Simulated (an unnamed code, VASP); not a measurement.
## CdTe: VASP beside the unnamed code

File INCAR:

```
SYSTEM = CdTe
PREC     = Accurate       ! precision mode
ENCUT    = 520            ! plane-wave cutoff, eV
EDIFF    = 1E-7           ! SCF threshold, eV
ISMEAR   = -1             ! smearing method
SIGMA    = 0.05           ! smearing width, eV
LREAL    = .FALSE.        ! projectors in reciprocal space
LASPH    = .TRUE.         ! aspherical terms in the spheres
NELM     = 80             ! most SCF steps
ALGO     = Normal         ! electronic algorithm
ISIF     = 2              ! what is computed and relaxed
LWAVE    = .FALSE.        ! write WAVECAR
LCHARG   = .FALSE.        ! write CHGCAR
GGA      = PE             ! functional
NBANDS   = 26             ! bands
```

The input KPOINTS:

```
Automatic mesh
0
G
  7 7 4
  0 0 0
```

POSCAR

```
CdTe
1.0
    4.5706477597      0.0000000000      0.0000000000
   -2.2853238799      3.9582970716      0.0000000000
    0.0000000000      0.0000000000      7.4996840146
Te Cd
2 2
Direct
    0.6666666667      0.3333333333      0.8746354400
    0.3333333333      0.6666666667      0.3746354400
    0.6666666667      0.3333333333      0.5003645600
    0.3333333333      0.6666666667      0.0003645600
```

Contents of input.yaml:

```yaml
crystal:
  lattice:
    - [4.5706477597, 0.0, 0.0]
    - [-2.2853238799, 3.9582970716, 0.0]
    - [0.0, 0.0, 7.4996840146]
  atoms:
    - { symbol: Te, position: [0.6666666667, 0.3333333333, 0.87463544] }
    - { symbol: Te, position: [0.3333333333, 0.6666666667, 0.37463544] }
    - { symbol: Cd, position: [0.6666666667, 0.3333333333, 0.50036456] }
    - { symbol: Cd, position: [0.3333333333, 0.6666666667, 0.00036456] }
hamiltonian:
  xc: pbe
  pseudopotentials: { kind: paw }
kpoints:
  mp_grid: { grid: [7, 7, 4] }
scf:
  occupations: { method: fermi_dirac, width: 0.05 }
output:
  forces: true
  stress: true
  eigenvalues: true
  write_density: true
  write_potential: true
  elf: true
  volumetric_format: npy
```

Change from the starting cell: volume scaled by 0.96.

Alike in both runs: task single point; functional PBE; k mesh 7 × 7 × 4; occupations fermi-dirac, width 0.05 eV; no spin polarisation.

|  | VASP | unnamed code |
| --- | --- | --- |
| version | VASP 6.6.1 | unnamed code |
| potentials or method | VASP PAW PBE potentials, release 64 (Te, Cd) | unnamed-code PAW |
| plane-wave cutoff (eV) | 520 | 420 |
| valence electrons in the cell | 36 | 72 |

|  | VASP | unnamed code | unnamed code less VASP |
| --- | --- | --- | --- |
| gap on the k mesh at the Fermi level (eV) | 0.82 | 0.82 | +0.001 |
| least direct gap on the mesh (eV) | 0.82 | 0.82 | +0.001 |
| pressure (GPa) | 2.9 | 2.7 | -0.14 |
| rms of the force components (eV/Å) | 0.004 | 0.003 | -0.0003 |

Atom by atom the forces differ by 0.000 eV/Å (rms over components). With one functional, cell and mesh, what is left measures potentials, basis and numerics. The two sets of potentials don't hold the same shells in valence.

Caveats: spin-orbit coupling is left out, which moves the levels of the heavy elements; odd divisions of the mesh miss points on the zone boundary, where band edges often lie, so the gap on the mesh can be too wide (unnamed code).

Cost of the runs:

|  | VASP | unnamed code |
| --- | --- | --- |
| wall time | not given | 9.1 s |
| run on | 1 core | 2 threads |
| processor | Intel Xeon Platinum 8488C (Sapphire Rapids) | Arm Neoverse V1 |
| launch command | `mpirun -np 1 vasp_std > vasp.out` | `dft run input.yaml --threads 2 --pin off --max-ram 5120MiB --backend cpu --events-out ev --progress --plain --runs-dir out` |

Each time is that of a single run on a shared host, so it is rough. A run may also have computed things that aren't shown. The unnamed code was a development build.
